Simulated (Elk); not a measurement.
# In2Au (Fm-3m) in Elk: reference runs, part 2 of 2

Elk 11.2.3 (patched build). Earlier steps stand in the parts before.

**3. Single point, PBEsol (atoms moved at random, drawn with an rms of 0.05 Å)**

The input, elk.in:

```
tasks
  0

xctype
  22

rgkmax
  10.0

gmaxvr
  20.0

lmaxapw
  10

lmaxo
  10

nrmtscf
  1.5

nxlo
  2

lorbcnd
  .true.

nempty
  8

epspot
  1e-06

epsengy
  1e-05

maxscl
  120

stype
  3

swidth
  0.001837466

tforce
  .true.

sppath
  './'

avec
  0.00000000000 6.14349963116 6.14349963116
  6.14349963116 0.00000000000 6.14349963116
  6.14349963116 6.14349963116 0.00000000000

atoms
  2
  'Au.in'
  1
  0.0038910000 0.0009070000 0.0052310000   0.000 0.000 0.000
  'In.in'
  2
  0.7458640000 0.7669230000 0.7428080000   0.000 0.000 0.000
  0.2472910000 0.2496020000 0.2384350000   0.000 0.000 0.000

ngridk
  7 7 7
```

The input, Au.in:

```
 'Au'                                       : spsymb
 'gold'                                     : spname
  -79.0000                                  : spzn
   359048.0562                              : spmass
  0.225018E-06    2.5000    44.0868    700    : rminsp, rmt, rmaxsp, nrmt
  22                                        : nstsp
   1   0   1   2.00000  T                   : nsp, lsp, ksp, occsp, spcore
   2   0   1   2.00000  T
   2   1   1   2.00000  T
   2   1   2   4.00000  T
   3   0   1   2.00000  T
   3   1   1   2.00000  T
   3   1   2   4.00000  T
   3   2   2   4.00000  T
   3   2   3   6.00000  T
   4   0   1   2.00000  T
   4   1   1   2.00000  T
   4   1   2   4.00000  T
   4   2   2   4.00000  T
   4   2   3   6.00000  T
   4   3   3   6.00000  F
   4   3   4   8.00000  F
   5   0   1   2.00000  T
   5   1   1   2.00000  F
   5   1   2   4.00000  F
   5   2   2   4.00000  F
   5   2   3   6.00000  F
   6   0   1   1.00000  F
   1                                        : apword
    0.1500   0  F                           : apwe0, apwdm, apwve
   0                                        : nlx
   7                                        : nlorb
   0   2                                    : lorbl, lorbord
    0.1500   0  F                           : lorbe0, lorbdm, lorbve
    0.1500   1  F
   1   2                                    : lorbl, lorbord
    0.1500   0  F                           : lorbe0, lorbdm, lorbve
    0.1500   1  F
   2   2                                    : lorbl, lorbord
    0.1500   0  F                           : lorbe0, lorbdm, lorbve
    0.1500   1  F
   3   2                                    : lorbl, lorbord
    0.1500   0  F                           : lorbe0, lorbdm, lorbve
    0.1500   1  F
   3   2                                    : lorbl, lorbord
    0.1500   0  F                           : lorbe0, lorbdm, lorbve
   -2.9275   0  T
   1   2                                    : lorbl, lorbord
    0.1500   0  F                           : lorbe0, lorbdm, lorbve
   -2.0422   0  T
   2   2                                    : lorbl, lorbord
    0.1500   0  F                           : lorbe0, lorbdm, lorbve
   -0.2406   0  T
```

The input, In.in:

```
 'In'                                       : spsymb
 'indium'                                   : spname
  -49.0000                                  : spzn
   209300.4102                              : spmass
  0.285714E-06    2.3200    54.7600    600    : rminsp, rmt, rmaxsp, nrmt
  16                                        : nstsp
   1   0   1   2.00000  T                   : nsp, lsp, ksp, occsp, spcore
   2   0   1   2.00000  T
   2   1   1   2.00000  T
   2   1   2   4.00000  T
   3   0   1   2.00000  T
   3   1   1   2.00000  T
   3   1   2   4.00000  T
   3   2   2   4.00000  T
   3   2   3   6.00000  T
   4   0   1   2.00000  T
   4   1   1   2.00000  F
   4   1   2   4.00000  F
   4   2   2   4.00000  F
   4   2   3   6.00000  F
   5   0   1   2.00000  F
   5   1   1   1.00000  F
   1                                        : apword
    0.1500   0  F                           : apwe0, apwdm, apwve
   0                                        : nlx
   5                                        : nlorb
   0   2                                    : lorbl, lorbord
    0.1500   0  F                           : lorbe0, lorbdm, lorbve
    0.1500   1  F
   1   2                                    : lorbl, lorbord
    0.1500   0  F                           : lorbe0, lorbdm, lorbve
    0.1500   1  F
   2   2                                    : lorbl, lorbord
    0.1500   0  F                           : lorbe0, lorbdm, lorbve
    0.1500   1  F
   1   2                                    : lorbl, lorbord
    0.1500   0  F                           : lorbe0, lorbdm, lorbve
   -2.7840   0  T
   2   2                                    : lorbl, lorbord
    0.1500   0  F                           : lorbe0, lorbdm, lorbve
   -0.6687   0  T
```

Potentials or basis: APW+lo converged.

Launch:

```sh
> OMP_NUM_THREADS=4 elk
```

INFO.OUT:

```text
┌─────────────────────────┐
│ Elk code version 11.2.3 │
└─────────────────────────┘

All units are atomic (Hartree, Bohr, etc.)

┌─────────────────────────────────────────────────┐
│ Ground-state run starting from atomic densities │
└─────────────────────────────────────────────────┘

Lattice vectors :
   0.000000000       6.143499631       6.143499631
   6.143499631       0.000000000       6.143499631
   6.143499631       6.143499631       0.000000000

Reciprocal lattice vectors :
 -0.5113685753      0.5113685753      0.5113685753
  0.5113685753     -0.5113685753      0.5113685753
  0.5113685753      0.5113685753     -0.5113685753

Unit cell volume      :    463.7431474
Brillouin zone volume :   0.5348870702

Muffin-tin inner radius fraction :   0.1000000000E-01

Nuclei treated as point charges

Species : 1 (Au)
 parameters loaded from : Au.in
 name : gold
 nuclear charge    :   -79.00000000
 electronic charge :    79.00000000
 atomic mass :    359048.0562
 muffin-tin radius :    2.500000000
 number of radial points in muffin-tin :   1049
 inner part over the whole radius :   0.9878846221E-02
 number on inner part of muffin-tin    :    758
 approximate nuclear radius :   0.1033733540E-03
 number of mesh points to nuclear radius :    413
 atomic positions (lattice), magnetic fields (Cartesian) :
[... 220 lines left out ...]
 error                       :   0.1742586664E-02

RMS change in Kohn-Sham potential (target) :   0.7270453714E-08 (  0.1000000000E-05)
Absolute change in total energy (target)   :   0.5486086593E-05 (  0.1000000000E-04)

Convergence targets achieved

┌──────────────────┐
│ Loop number : 19 │
└──────────────────┘

Energies :
 Fermi                       :     0.29767840691769
 sum of occupied eigenvalues :     -18790.179853433
 electron kinetic            :      34234.792764514
 core electron kinetic       :      32928.804694043
 Coulomb                     :     -64363.753811912
 Coulomb potential           :     -52136.727705683
 nuclear-nuclear             :     -2777.2968888179
 electron-nuclear            :     -71090.692933469
 Madelung                    :     -38295.389959071
 xc potential                :     -888.24491226402
 exchange                    :     -663.50905673687
 correlation                 :     -11.412270506402
 electron entropic           :    -0.50641035923594E-03
 total energy                :     -30803.882881052
[... 9 lines left out ...]
Charges :
 core                        :    108.0000000
 valence                     :    69.00000000
 interstitial                :    5.994578403
 muffin-tins (core leakage)
  species : 1 (Au)
   atom 1                    :    77.54084056     (  0.4921318873E-03)
  species : 2 (In)
   atom 1                    :    46.73177190     (  0.6255509233E-03)
   atom 2                    :    46.73280914     (  0.6256213364E-03)
 total in muffin-tins        :    171.0054216
 total calculated charge     :    176.9982574
 total charge                :    177.0000000
 error                       :   0.1742586666E-02

┌──────────────────────────────┐
│ Self-consistent loop stopped │
└──────────────────────────────┘

Warning : core states of species 1 leak from the muffin-tin :   0.4921318873E-03

Warning : core states of species 2 leak from the muffin-tin :   0.6256213364E-03

Wrote STATE.OUT

Warning : forces can be off the total's slope at a low rgkmax or by a GGA

Forces :
 species :    1 (Au)
  atom :    1
   Hellmann-Feynman          :    -0.03815303   -0.07404394   -0.00604863
   IBS                       :     0.03430314    0.06501779    0.00473221
   total force               :    -0.00384989   -0.00902615   -0.00131642
   total magnitude           :     0.00990080
 species :    2 (In)
  atom :    1
   Hellmann-Feynman          :     0.00133390   -0.05108005    0.03646032
   IBS                       :    -0.00362488    0.05466125   -0.03934075
   total force               :    -0.00229099    0.00358120   -0.00288043
   total magnitude           :     0.00513522
  atom :    2
   Hellmann-Feynman          :    -0.03179551   -0.03275809   -0.03896974
   IBS                       :     0.03793638    0.03820304    0.04316658
   total force               :     0.00614087    0.00544495    0.00419685
   total magnitude           :     0.00921799
```

stdout:

```text
┌─────────────────────────────────┐
│ Elk code version 11.2.3 started │
└─────────────────────────────────┘

Info(readinput): the functional depends on the density's gradient
 twice the muffin-tin radial points are taken where nrmtscf is not given

┌──────────────────┐
│ Current task : 0 │
└──────────────────┘

Info(findsymcrys): atomic basis shift (lattice) :
  0.9961090000      0.9990930000      0.9947690000
See GEOMETRY.OUT for new atomic positions

┌──────────────────┐
│ Elk code stopped │
└──────────────────┘
```

What came out:

| Property | Result |
| --- | --- |
| Free energy | -838216.3550 eV |
| Largest force | 0.509 eV/Å |
| Band gap on the k mesh | none (metal or under the smearing width) |
| Density of states at the Fermi level | 1.83 states/eV per cell |

Forces in eV/Å, atoms in the order of the input:
```
Au  -0.198 -0.464 -0.068
In  -0.118  0.184 -0.148
In   0.316  0.280  0.216
```

Caveat: forces at this basis size can be off by some per cent; some core charge leaks from the spheres.
